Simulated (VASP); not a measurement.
# CdO2 (Cm) in VASP: reference runs, part 2 of 2

VASP 6.6.1.

### Step 3. Single point, PBE

The input, INCAR:

```
SYSTEM = CdO2
PREC = Accurate
ENCUT = 520
EDIFF = 1E-7
ISMEAR = -1
SIGMA = 0.05
LREAL = .False.
LASPH = .True.
NELM = 60
ALGO = Normal
ISIF = 2
LWAVE = .False.
LCHARG = .False.
GGA = PE
NBANDS = 33
```

The input, KPOINTS:

```
Automatic mesh
0
Gamma
  7 7 10
  0 0 0
```

The input, POSCAR:

```
CdO2
1.0
    2.7146700000     -5.9523170000      0.0000000000
    2.7146700000      5.9523170000      0.0000000000
   -2.4431500000      0.0000000000      2.7149080000
Cd O
2 4
Direct
    0.1166130000      0.8231990000      0.9389900000
    0.8231990000      0.1166130000      0.9389900000
    0.2225760000      0.6996900000      0.4234910000
    0.6996900000      0.2225760000      0.4234910000
    0.6683260000      0.6683260000      0.8247430000
    0.0465980000      0.0465980000      0.6302940000
```

Potentials or basis: VASP PAW PBE potentials, release 64 (Cd, O).

Command:

```sh
cat potpaw_PBE.64/Cd/POTCAR potpaw_PBE.64/O/POTCAR > POTCAR
mpirun -np 1 vasp_std > vasp.out
```

OUTCAR:

```text
SYSTEM = CdO2
   PREC = Accurate
   ENCUT = 520
   EDIFF = 1E-7
   ISMEAR = -1
   LREAL = .False.
   LASPH = .True.
   NELM = 60
   ISIF = 2
   GGA = PE

 ion  position               nearest neighbor table
   1  0.117  0.823  0.939-   5 2.23   3 2.26   6 2.26   4 2.26   3 2.30   4 2.33   6 2.86   2 3.49
                             2 3.66   2 3.66   2 3.67   2 3.67
   2  0.823  0.117  0.939-   5 2.23   4 2.26   6 2.26   3 2.26   4 2.30   3 2.33   6 2.86   1 3.49
                             1 3.66   1 3.66   1 3.67   1 3.67
   3  0.223  0.700  0.423-   1 2.26   2 2.26   1 2.30   2 2.33
   4  0.700  0.223  0.423-   2 2.26   1 2.26   2 2.30   1 2.33
   5  0.668  0.668  0.825-   1 2.23   2 2.23
   6  0.047  0.047  0.630-   1 2.26   2 2.26   1 2.86   2 2.86

  LATTYP: Found a base centered monoclinic cell.
 ALAT       =     5.4293400000
 B/A-ratio  =     2.1926484619
 C/A-ratio  =     0.6727072560
 COS(beta)  =    -0.6689243117

  Lattice vectors:

 A1 = (   2.7146700000,  -5.9523170000,   0.0000000000)
 A2 = (   2.7146700000,   5.9523170000,   0.0000000000)
 A3 = (  -2.4431500000,   0.0000000000,   2.7149080000)

Analysis of symmetry for initial positions (statically):
=====================================================================
 Subroutine PRICEL returns:
 Original cell was already a primitive cell.

 Routine SETGRP: Setting up the symmetry group for a
 base centered monoclinic supercell.

 Subroutine GETGRP returns: Found  2 space group operations
 (whereof  2 operations were pure point group operations)
 out of a pool of  4 trial point group operations.

The static configuration has the point symmetry C_1h.

Analysis of symmetry for dynamics (positions and initial velocities):
=====================================================================
 Subroutine PRICEL returns:
 Original cell was already a primitive cell.

 Routine SETGRP: Setting up the symmetry group for a
 base centered monoclinic supercell.

 Subroutine GETGRP returns: Found  2 space group operations
 (whereof  2 operations were pure point group operations)
 out of a pool of  4 trial point group operations.

The dynamic configuration has the point symmetry C_1h.

 Subroutine INISYM returns: Found  2 space group operations
 (whereof  2 operations are pure point group operations),
 and found     1 'primitive' translations

----------------------------------------------------------------------------------------

                                     Primitive cell

  volume of cell :      87.7381

  direct lattice vectors                    reciprocal lattice vectors
     2.714670000 -5.952317000  0.000000000     0.184184450 -0.084000903  0.165747877
     2.714670000  5.952317000  0.000000000     0.184184450  0.084000903  0.165747877
    -2.443150000  0.000000000  2.714908000     0.000000000  0.000000000  0.368336607

  length of vectors
     6.542133511  6.542133511  3.652356413     0.261634138  0.261634138  0.368336607

  position of ions in fractional coordinates (direct lattice)
     0.116613000  0.823199000  0.938990000
     0.823199000  0.116613000  0.938990000
     0.222576000  0.699690000  0.423491000
     0.699690000  0.222576000  0.423491000
[... 40 lines left out ...]
  0.000000  0.000000  0.000000      1.000000
  0.142857  0.000000  0.000000      4.000000
  0.285714  0.000000  0.000000      4.000000
  0.428571  0.000000  0.000000      4.000000
  0.142857  0.142857  0.000000      2.000000
  0.285714  0.142857  0.000000      4.000000
[... 16 lines left out ...]
 -0.142857  0.000000  0.100000      4.000000
  0.142857  0.142857  0.100000      2.000000
 [... further k-points ...]
   k-points           NKPTS =    144   k-points in BZ     NKDIM =    144   number of bands    NBANDS=     33
   number of dos      NEDOS =    301   number of ions     NIONS =      6
   total plane-waves  NPLWV =  70000
   dimension x,y,z NGX =    50 NGY =   50 NGZ =   28
   dimension x,y,z NGXF=   100 NGYF=  100 NGZF=   56
   ions per type =               2   4
   NGX,Y,Z   is equivalent  to a cutoff of  12.71, 12.71, 12.74 a.u.
   NGXF,Y,Z  is equivalent  to a cutoff of  25.41, 25.41, 25.49 a.u.
 SYSTEM =  CdO2
   PREC   = accura    normal or accurate (medium, high low for compatibility)
   ISTART =      0    job   : 0-new  1-cont  2-samecut
   ICHARG =      2    charge: 1-file 2-atom 10-const
   ISPIN  =      1    spin polarized calculation?
   LNONCOLLINEAR =      F non collinear calculations
   LSORBIT =      F    spin-orbit coupling
   LASPH  =      T    aspherical Exc in radial PAW
   ENCUT  =  520.0 eV  38.22 Ry    6.18 a.u.  12.16 12.16  6.79*2*pi/ulx,y,z
   NELM   =     60;   NELMIN=  2; NELMDL= -5     # of ELM steps
   EDIFF  = 0.1E-06   stopping-criterion for ELM
   LREAL  =      F    real-space projection
   EDIFFG = 0.1E-05   stopping-criterion for IOM
   NSW    =      0    number of steps for IOM
   IBRION =     -1    ionic relax: 0-MD 1-quasi-New 2-CG
   NFREE  =      0    steps in history (QN), initial steepest desc. (CG)
   ISIF   =      2    stress and relaxation
   ISYM   =      2    0-nonsym 1-usesym 2-fastsym
   POTIM  = 0.5000    time-step for ionic-motion
   TEBEG  =    0.0;   TEEND  =   0.0 temperature during run
   PSTRESS=    0.0 pullay stress
   NELECT =      48.0000    total number of electrons
   NUPDOWN=      -1.0000    fix difference up-down
   EMIN   =  10.00;   EMAX   =-10.00  energy-range for DOS
   EFERMI =   0.00;   METHOD = LEGACY
   ISMEAR =    -1;   SIGMA  =   0.05  broadening in eV -4-tet -1-fermi 0-gaus
   EFERMI_NEDOS =   21; number of points for ismear=-14 and -15
   IALGO  =     38    algorithm
   IMIX   =      4    mixing-type and parameters
     AMIX     =   0.40;   BMIX     =  1.00
     AMIX_MAG =   1.60;   BMIX_MAG =  1.00
  volume/ion in A,a.u.               =      14.62        98.68
  Fermi-wavevector in a.u.,A,eV,Ry     =   1.338934  2.530218 24.391767  1.792744
  Thomas-Fermi vector in A             =   2.467365
   LORBIT       =      0    0 simple, 1 ext, 2 COOP (PROOUT), +10 PAW based schemes
   GGA     = PE    functional components
   LHFCALC =     F    Hartree Fock is set to
   AEXX    =    0.0000 exact exchange contribution
   IVDW    =     0    specifies the selected vdW correction
   LEPSILON=     F    determine dielectric tensor
   LRPA    =     F    only Hartree local field effects (RPA)
 non-spin polarized calculation
  energy-cutoff  :      520.00
  volume of cell :       87.74
 maximum number of plane-waves:      2381
 NGX is ok and might be reduce to    50
   NGX = 25   NGY = 25   NGZ = 13

 number of electron      48.0000006 magnetization

 Free energy of the ion-electron system (eV)
  ---------------------------------------------------
  ext. energy  EPLUGINS =         0.00000000
  ---------------------------------------------------
  free energy    TOTEN  =       -20.91886637 eV

  energy without entropy =      -20.82499597  energy(sigma->0) =      -20.87193117

 E-fermi :  -0.4431     XC(G=0): -10.0292

 val. band max:       -0.4457872628   @ k =  -0.1429   0.1429   0.3000
 cond. band min:      -0.4430506138   @ k =  -0.2857   0.2857   0.1000
 fundamental gap:      0.0027366491
 Fermi energy:        -0.4430569931

 k-point     1 :       0.0000    0.0000    0.0000
  band No.  band energies     occupation
      1     -17.8943      2.00000
      2     -17.3569      2.00000
      3     -16.3358      2.00000
      4     -16.1001      2.00000
      5      -7.3803      2.00000
      6      -7.1898      2.00000
[... 853 lines left out ...]
     32      12.1206      0.00000
     33      12.1558      0.00000

 [... further k-points ...]

------------------------ aborting loop because EDIFF is reached ----------------------------------------

  FORCE on cell =-STRESS in cart. coord.  units (eV):
  Direction    XX          YY          ZZ          XY          YZ          ZX
  --------------------------------------------------------------------------------------
  -------------------------------------------------------------------------------------
  Total       -0.0875253     -0.0928372     -4.0153621      0.0000000      0.0000000     -1.0146281
  in kB       -1.5982913     -1.6952919    -73.3241588      0.0000000      0.0000000    -18.5280312
  external PRESSURE =     -25.5392473 kB  Pullay stress =       0.0000000 kB

 VOLUME and BASIS-vectors are now :
 -----------------------------------------------------------------------------
  energy-cutoff  :      520.00
  volume of cell :       87.74
      direct lattice vectors                 reciprocal lattice vectors
     2.714670000 -5.952317000  0.000000000     0.184184450 -0.084000903  0.165747877
     2.714670000  5.952317000  0.000000000     0.184184450  0.084000903  0.165747877
    -2.443150000  0.000000000  2.714908000     0.000000000  0.000000000  0.368336607

 POSITION                                       TOTAL-FORCE (eV/Angst)
 -----------------------------------------------------------------------------------
      0.25719      4.20582      2.54927         0.016998     -0.237666      0.068247
      0.25719     -4.20582      2.54927         0.016998      0.237666      0.068247
      1.46900      2.83993      1.14974         0.017082      0.010762     -0.236459
      1.46900     -2.83993      1.14974         0.017082     -0.010762     -0.236459
      1.61360      0.00000      2.23910        -0.181541      0.000000      1.797927
     -1.28691      0.00000      1.71119         0.113381      0.000000     -1.461503
 -----------------------------------------------------------------------------------
    total drift:                                0.000294     -0.000000     -0.000189

  FREE ENERGIE OF THE ION-ELECTRON SYSTEM (eV)
  ---------------------------------------------------
  free  energy   TOTEN  =       -20.9188663749 eV

  energy  without entropy=      -20.8249959671  energy(sigma->0) =      -20.87193117
```

OSZICAR:

```text
N       E                     dE             d eps       ncg     rms          rms(c)
DAV:   1     0.385840683522E+03    0.38584E+03   -0.25873E+04  9504   0.143E+03
DAV:   2     0.301112355200E+00   -0.38554E+03   -0.36691E+03 10679   0.375E+02
DAV:   3    -0.240046400956E+02   -0.24306E+02   -0.23561E+02 10907   0.996E+01
DAV:   4    -0.242144986005E+02   -0.20986E+00   -0.20952E+00 10646   0.970E+00
[... 12 lines left out ...]
DAV:  17    -0.209188801662E+02    0.13733E-04   -0.18729E-04 12173   0.528E-02    0.540E-02
DAV:  18    -0.209188677677E+02    0.12399E-04   -0.17831E-05 10121   0.192E-02    0.209E-02
DAV:  19    -0.209188662366E+02    0.15311E-05   -0.52187E-06 11052   0.109E-02    0.270E-03
DAV:  20    -0.209188663602E+02   -0.12356E-06   -0.43548E-07  9650   0.408E-03    0.255E-03
DAV:  21    -0.209188663749E+02   -0.14708E-07   -0.35772E-08  5505   0.169E-03
   1 F= -.20918866E+02 E0= -.20871931E+02  d E =-.938704E-01
```

Run time: 14 min. Hardware: 1 thread of Intel Xeon Platinum 8259CL at 2.50GHz (Skylake/Cascade Lake), shared host; peak memory 0.47 GiB.

Results:

| Item | Value |
| --- | --- |
| Free energy | -20.9189 eV |
| Pressure | -2.6 GPa |
| Largest force | 1.807 eV/Å |
| Band gap on the k mesh | none (metal or under the smearing width) |

Forces on the atoms (eV/Å):
```
Cd   0.017 -0.238  0.068
Cd   0.017  0.238  0.068
O    0.017  0.011 -0.236
O    0.017 -0.011 -0.236
O   -0.182  0.000  1.798
O    0.113  0.000 -1.462
```

Stress tensor (GPa, compression positive):
```
-0.16  0.00 -1.85
 0.00 -0.17  0.00
-1.85  0.00 -7.33
```

Caveat: forces of over 1 eV/Å show positions far from the minimum, so gaps and moduli don't describe the material at rest.
